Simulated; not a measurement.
# PdPt (R-3m): further runs

Runs on PdPt. Level: PBEsol. Tasks: single point, equation of state.

Program: an electronic-structure code. These are calculated values, not measurements. Logs are shortened: lines on timing, memory, paths and dates and some standing lists are left out, and cuts for length are marked.

**1. The structure**

It takes space group R-3m (No. 166, trigonal). The conventional cell has a = 2.767 Å, b = 2.767 Å, c = 13.681 Å, α = 90.00°, β = 90.00°, γ = 120.00°. Around Pt (site symmetry -3m) lie 6 Pt at 2.77 Å and 6 Pd at 2.78 Å. Around Pd (site symmetry -3m) lie 6 Pd at 2.77 Å and 6 Pt at 2.78 Å.

The cell comes from a database or a generator and needn't be the stable form of this composition.

**2. Single point, PBEsol, 14.21 Å³/atom (volume scaled by 0.94)**

input.yaml

```yaml
crystal:
  lattice:
    - [1.3551606941, 0.7824023916, 4.4672720346]
    - [-1.3551606941, 0.7824023916, 4.4672720346]
    - [0.0, -1.5648047831, 4.4672720346]
  atoms:
    - { symbol: Pt, position: [0.5, 0.5, 0.5] }
    - { symbol: Pd, position: [0.0, 0.0, 0.0] }
hamiltonian:
  xc: pbesol
  pseudopotentials: { kind: paw }
kpoints:
  mp_grid: { grid: [11, 11, 11] }
scf:
  occupations: { method: fermi_dirac, width: 0.05 }
output:
  forces: true
  stress: true
  eigenvalues: true
```

Potentials or basis: built-in PAW.

The run is started by

```sh
$ dft run input.yaml --threads 2 --pin off --max-ram 5632MiB --backend cpu --events-out ev --progress --plain --runs-dir out
```

What it wrote:

```text
Warning: RAYON_NUM_THREADS=2 ignored (pool sized by the plan → 2); use --threads N
basis.fft_grid_basis auto: the FFT boxes are laid along the combinations [[1, 0, -1], [0, 1, -1], [0, 0, 1]] of the cell's own vectors, 2.710, 2.710 and 4.733 Å long. The dense box has 20×20×32 points. Along the cell's own vectors, as sized, it would have 32×32×32, 2.56 times as many. Of the 12 symmetry operations that the crystal satisfies within crystal.symmetry.tolerance (time reversal apart; of a slab, those that keep its plane) the dense box along the cell's own vectors carries 12, and the one as laid loses 8 of those. basis.fft_grid_basis: typed keeps the cell's own vectors: state it where this run's energies or levels are differenced outside the engine with another run's, or held beside a run that keeps those vectors.
Engine: dft, aarch64-unknown-linux-gnu
Pseudopotentials: kind: paw
Pseudopotential: Pt, paw, valence charge 18, recommended cutoff 420 eV (normal), Pt.paw
Pseudopotential: Pd, paw, valence charge 18, recommended cutoff 420 eV (normal), Pd.paw
Functional definition: PBEsol
  exchange = pbesol_x
  correlation = pbesol_c
Crystal: 2 atoms, lattice volume = 28.419 Å³
Basis set: ecut = 420 eV, 555 PW (Γ), FFT grids on a1−a3, a2−a3, a3, exchange–correlation on 40×40×64 points (8 copies of the dense FFT grid, shifted against one another)
Bands: 22, of which v1, the nominal top of the filled ones, is band 18 counted from 1 (17 counted from 0)
Symmetry: 12 space group operations
Space group: R-3m (ITA 166), of the structure as read, at distance tolerance 3.1e-5 Å
k-points: 146 of 1331
Non-local potential: Pt, projectors of the file, l = 0: 3, l = 1: 2, l = 2: 2, l = 3: 1
Non-local potential: Pd, projectors of the file, l = 0: 2, l = 1: 2, l = 2: 2, l = 3: 1
PAW form: soft (Blöchl's): semilocal exchange-correlation on the pseudo side does not see the compensation charge
PAW frozen core: Pt, regenerated for the run's functional, and the local potential with it (the file was generated under x = pbe(κ = 0.804, μ = 0.2195149727645171), c = pbe(β = 0.06672455060314922))
PAW frozen core: Pd, regenerated for the run's functional, and the local potential with it (the file was generated under x = pbe(κ = 0.804, μ = 0.2195149727645171), c = pbe(β = 0.06672455060314922))
PAW one-centre angular grid: Pt, 590 points (default); XC on 64 Gauss nodes
PAW one-centre angular grid: Pd, 590 points (default); XC on 64 Gauss nodes
Initial density: superposition of atomic densities (neutral atoms: chi_scale 0, normalization atom), corrected by the library's trained network
Initial wavefunctions: pseudopotential atomic-orbital guess
Functional: x = pbesol(κ = 0.804, μ = 0.12345679012345678), c = pbesol(β = 0.046)
SCF iter   1: F=—  HF=-19290.533939 eV  |F-HF|=—  |Δ(HF+E_count)|=         —  Δρ=1.36e-2  dr2=5.33e-2  ethr=1.77e-3  ⟨swp⟩=5.7  Hψ=13365  notcnv=0
preconditioner: auto → Kerker (q_TF=auto, 2.838 Å⁻¹)  [metal: Δε(μ)=0.003 eV  Ē_g=9.995 eV  σ=0.050 eV  W_gap=0.02  n_scr=16 (ndim 8)  ℏωp=31.2 eV  f_vac=0.000  D(μ)=4.19/eV (n_scr^D=60)]
SCF iter   2: F=—  HF=-19290.526689 eV  |F-HF|=—  |Δ(HF+E_count)|=   7.25e-3  Δρ=5.36e-3  dr2=8.25e-3  ethr=1.48e-4  ⟨swp⟩=2.0  Hψ=4790  notcnv=0
SCF iter   3: F=—  HF=-19290.525074 eV  |F-HF|=—  |Δ(HF+E_count)|=   1.62e-3  Δρ=9.82e-4  dr2=2.37e-4  ethr=2.29e-5  ⟨swp⟩=2.3  Hψ=4479  notcnv=0
SCF iter   4: F=—  HF=-19290.525048 eV  |F-HF|=—  |Δ(HF+E_count)|=   2.58e-5  Δρ=2.08e-4  dr2=1.11e-5  ethr=6.57e-7  ⟨swp⟩=2.0  Hψ=4275  notcnv=0
SCF iter   5: F=—  HF=-19290.525053 eV  |F-HF|=—  |Δ(HF+E_count)|=   5.23e-6  Δρ=4.60e-5  dr2=8.27e-7  ethr=3.09e-8  ⟨swp⟩=1.0  Hψ=3214  notcnv=0
SCF iter   6: F=-19290.525053 eV  HF=-19290.525053 eV  |F-HF|=3.22e-8  |Δ(HF+E_count)|=   6.54e-8  Δρ=1.13e-5  dr2=4.88e-8  ethr=2.78e-10  ⟨swp⟩=4.6  Hψ=11778  notcnv=0
SCF 1 converged in 6 iterations: F = -19290.525053 eV  dr2 = 4.88e-8
SCF converged after 6 iterations
Free energy (F): -19290.525053 eV
Harris-Foulkes:  -19290.525053 eV  (|F-HF|=3.22e-8)
Internal energy: -19290.492571 eV  (E = F + TS)
E sigma→0 (E₀):  -19290.508812 eV
Entropy (-TS):   -0.032482 eV (-16.241 meV/atom)
Fermi energy:    22.835610 eV
--- Per-component energies (eV) ---
  E_band       = -227.149951
  E_kinetic    = 1153.991832
  E_local      = -3079.111557  (includes V_loc(G=0)·N_el)
  E_nonlocal   = 421.924494
  E_hartree    = 1206.169853
  E_xc         = -429.497630
  E_vxc        = -515.552451  (∫ρ·V_xc dr)
  E_paw        = -13001.210355  (= ΣΔE_a)
  E_vpaw       = -620.744323  (= ΣTr[D̂ρ^β])
  E_aug_tail   = 0.000377  (compensation charges beyond the density's cutoff)
  E_ewald      = -5563.349090
  E_core_change = 0.589505  (= ΣΔE_core)
  E_smearing   = -0.032482  (= −TS)
  E_closure    = 0.000000  (closes the sum)
  Σ components = -19290.525053   (vs F -19290.525053, Δ=0.00e0)
--- Forces (eV/Å), atoms counted from 1 ---
  atom   1  Pt     0.00000000    -0.00000000    -0.00000000
  atom   2  Pd     0.00000000    -0.00000000     0.00000000
  max |Σ_I F_I| component: 6.73e-29 eV/Å
--- Stress (GPa, compression-positive) ---
       11.011539       0.000000      -0.000000
        0.000000      11.011539      -0.000000
       -0.000000      -0.000000       8.331239
  P = ⅓ Tr σ = 10.1181 GPa (101.181 kbar)
--- Band table (eV; the first three rows and the last of 146) ---
  k-point 0: bands = ["-75.7282", "-61.4746", "-29.8852", "-29.7113", "-29.7113", "-27.2708", "-26.9984", "-26.9984", "13.3163", "16.2349", "18.9917", "18.9917", "19.2627", "19.5387", "19.5387", "21.3415", "21.3415", "22.8187", "22.8768", "22.8768", "29.7573", "37.7787"]
  k-point 1: bands = ["-75.7258", "-61.4711", "-29.8786", "-29.7488", "-29.7204", "-27.2690", "-27.0287", "-27.0058", "13.6369", "16.4705", "18.8032", "19.2047", "19.3179", "19.4328", "19.6797", "21.1732", "21.2603", "21.3789", "22.7772", "24.6879", "29.7633", "38.2578"]
  k-point 2: bands = ["-75.7192", "-61.4615", "-29.8608", "-29.8488", "-29.7448", "-27.2644", "-27.1094", "-27.0255", "14.5214", "17.0690", "18.3979", "18.8844", "19.7199", "19.7399", "20.0578", "20.0889", "20.8349", "21.5462", "22.5190", "26.4807", "30.0269", "38.1612"]
  k-point 145: bands = ["-75.7258", "-61.4712", "-29.8579", "-29.7492", "-29.7201", "-27.2955", "-27.0285", "-27.0063", "14.7243", "16.8886", "18.5625", "18.7670", "19.3808", "19.5363", "19.9102", "20.1343", "21.0955", "21.2901", "21.9268", "22.2737", "36.6293", "37.5765"]
```

Run time: 2.5 s. Hardware: 2 threads of Arm Neoverse V1, shared host; peak memory 0.36 GiB.

What came out:

- Free energy: -19290.5251 eV
- Pressure: 10.1 GPa
- Band gap on the k mesh: none (metal or under the smearing width)

Caveat: the PAW data sets come from PBE, with cores solved anew for the run's functional, which leaves a small shift of forces and pressure.

**3. Single point, PBEsol, 14.51 Å³/atom (volume scaled by 0.96)**

Edit input.yaml of step 2 so:

```diff
@@ -2,5 +2,5 @@
   lattice:
-    - [1.3551606941, 0.7824023916, 4.4672720346]
-    - [-1.3551606941, 0.7824023916, 4.4672720346]
-    - [0.0, -1.5648047831, 4.4672720346]
+    - [1.3647043937, 0.7879124491, 4.4987327334]
+    - [-1.3647043937, 0.7879124491, 4.4987327334]
+    - [0.0, -1.5758248982, 4.4987327334]
   atoms:
@@ -19 +19,5 @@
   eigenvalues: true
+  write_density: true
+  write_potential: true
+  elf: true
+  volumetric_format: npy
```

Potentials or basis: built-in PAW.

The run is started by

```sh
$ dft run input.yaml --threads 2 --pin off --max-ram 5632MiB --backend cpu --events-out ev --progress --plain --runs-dir out
```

Wall time 3.6 s (2 threads of Arm Neoverse V1, shared host); peak memory 0.37 GiB.

It converged, with:

```
Free energy            : -19290.5517 eV
Pressure               : 4.1 GPa
Band gap on the k mesh : none (metal or under the smearing width)
```

Caveat: the PAW data sets come from PBE, with cores solved anew for the run's functional, which leaves a small shift of forces and pressure.

**4. Single point, PBEsol, 14.81 Å³/atom (volume scaled by 0.98)**

input.yaml

```yaml
crystal:
  lattice:
    - [1.3741164456, 0.7933464998, 4.5297594568]
    - [-1.3741164456, 0.7933464998, 4.5297594568]
    - [0.0, -1.5866929995, 4.5297594568]
  atoms:
    - { symbol: Pt, position: [0.5, 0.5, 0.5] }
    - { symbol: Pd, position: [0.0, 0.0, 0.0] }
hamiltonian:
  xc: pbesol
  pseudopotentials: { kind: paw }
kpoints:
  mp_grid: { grid: [11, 11, 11] }
scf:
  occupations: { method: fermi_dirac, width: 0.05 }
output:
  forces: true
  stress: true
  eigenvalues: true
```

The run is started by

```sh
$ dft run input.yaml --threads 2 --pin off --max-ram 5632MiB --backend cpu --events-out ev --progress --plain --runs-dir out
```

Run time: 2.5 s. Hardware: 2 threads of Arm Neoverse V1, shared host; peak memory 0.36 GiB.

The run converged. Its results:

| Item | Value |
| --- | --- |
| Free energy | -19290.5570 eV |
| Pressure | -1.2 GPa |
| Band gap on the k mesh | none (metal or under the smearing width) |

Caveat: the PAW data sets come from PBE, with cores solved anew for the run's functional, which leaves a small shift of forces and pressure.

**5. Single point, PBEsol, 15.12 Å³/atom**

Edit input.yaml of step 4 so:

```diff
@@ -2,5 +2,5 @@
   lattice:
-    - [1.3741164456, 0.7933464998, 4.5297594568]
-    - [-1.3741164456, 0.7933464998, 4.5297594568]
-    - [0.0, -1.5866929995, 4.5297594568]
+    - [1.3834012978, 0.7987071117, 4.5603668681]
+    - [-1.3834012978, 0.7987071117, 4.5603668681]
+    - [0.0, -1.5974142234, 4.5603668681]
   atoms:
```

The run is started by

```sh
$ dft run input.yaml --threads 2 --pin off --max-ram 5632MiB --backend cpu --events-out ev --progress --plain --runs-dir out
```

Run time: 2.5 s. Hardware: 2 threads of Arm Neoverse V1, shared host; peak memory 0.36 GiB.

The run converged. Its results:

```
Free energy            : -19290.5437 eV
Pressure               : -5.8 GPa
Band gap on the k mesh : none (metal or under the smearing width)
```

Caveat: the PAW data sets come from PBE, with cores solved anew for the run's functional, which leaves a small shift of forces and pressure.

**6. Single point, PBEsol, 15.42 Å³/atom (volume scaled by 1.02)**

Edit input.yaml of step 5 so:

```diff
@@ -2,5 +2,5 @@
   lattice:
-    - [1.3834012978, 0.7987071117, 4.5603668681]
-    - [-1.3834012978, 0.7987071117, 4.5603668681]
-    - [0.0, -1.5974142234, 4.5603668681]
+    - [1.3925631628, 0.8039967169, 4.5905688534]
+    - [-1.3925631628, 0.8039967169, 4.5905688534]
+    - [0.0, -1.6079934338, 4.5905688534]
   atoms:
```

Potentials or basis: built-in PAW.

The run is started by

```sh
$ dft run input.yaml --threads 2 --pin off --max-ram 5632MiB --backend cpu --events-out ev --progress --plain --runs-dir out
```

It took 2.6 s on 2 threads of Arm Neoverse V1, shared host; peak memory 0.36 GiB.

Results (log left out):

```yaml
Free_energy: -19290.5141 eV
Pressure: -9.8 GPa
Band_gap_on_the_k_mesh: none (metal or under the smearing width)
```

Caveat: the PAW data sets come from PBE, with cores solved anew for the run's functional, which leaves a small shift of forces and pressure.

**7. Single point, PBEsol, 15.72 Å³/atom (volume scaled by 1.04)**

Edit input.yaml of step 6 so:

```diff
@@ -2,5 +2,5 @@
   lattice:
-    - [1.3925631628, 0.8039967169, 4.5905688534]
-    - [-1.3925631628, 0.8039967169, 4.5905688534]
-    - [0.0, -1.6079934338, 4.5905688534]
+    - [1.4016060341, 0.8092176211, 4.6203785773]
+    - [-1.4016060341, 0.8092176211, 4.6203785773]
+    - [0.0, -1.6184352422, 4.6203785773]
   atoms:
```

The run is started by

```sh
$ dft run input.yaml --threads 2 --pin off --max-ram 5632MiB --backend cpu --events-out ev --progress --plain --runs-dir out
```

It took 2.6 s on 2 threads of Arm Neoverse V1, shared host; peak memory 0.37 GiB.

Results (log left out):

```yaml
Free_energy: -19290.4703 eV
Pressure: -13.3 GPa
Band_gap_on_the_k_mesh: none (metal or under the smearing width)
```

Caveat: the PAW data sets come from PBE, with cores solved anew for the run's functional, which leaves a small shift of forces and pressure.

**8. Single point, PBEsol, 16.02 Å³/atom (volume scaled by 1.06)**

Edit input.yaml of step 7 so:

```diff
@@ -2,5 +2,5 @@
   lattice:
-    - [1.4016060341, 0.8092176211, 4.6203785773]
-    - [-1.4016060341, 0.8092176211, 4.6203785773]
-    - [0.0, -1.6184352422, 4.6203785773]
+    - [1.4105337018, 0.8143720124, 4.6498085337]
+    - [-1.4105337018, 0.8143720124, 4.6498085337]
+    - [0.0, -1.6287440249, 4.6498085337]
   atoms:
```

The run is started by

```sh
$ dft run input.yaml --threads 2 --pin off --max-ram 5632MiB --backend cpu --events-out ev --progress --plain --runs-dir out
```

Run time: 2.6 s. Hardware: 2 threads of Arm Neoverse V1, shared host; peak memory 0.37 GiB.

The run converged. Its results:

```
Free energy            : -19290.4142 eV
Pressure               : -16.4 GPa
Band gap on the k mesh : none (metal or under the smearing width)
```

Caveat: the PAW data sets come from PBE, with cores solved anew for the run's functional, which leaves a small shift of forces and pressure.

**9. Equation of state, PBEsol**

Potentials or basis: built-in PAW.

No new run: the results of the series are fitted here.

What came out:

```yaml
Equilibrium_volume: 14.74 Å³/atom
Bulk_modulus_at_fixed_shape_and_positions: 248 GPa
Pressure_derivative_of_the_bulk_modulus: 5.6
```

Energy against volume, from the lowest point:
| volume (Å³/atom) | energy (meV/atom) |
| --- | --- |
| 14.210 | 15.98 |
| 14.512 | 2.68 |
| 14.814 | 0.00 |
| 15.117 | 6.65 |
| 15.419 | 21.45 |
| 15.721 | 43.35 |
| 16.024 | 71.43 |

Caveat: the cell was scaled at fixed shape and fractional positions, which overstates the stiffness of a crystal with free parameters, most of all of layers and chains.
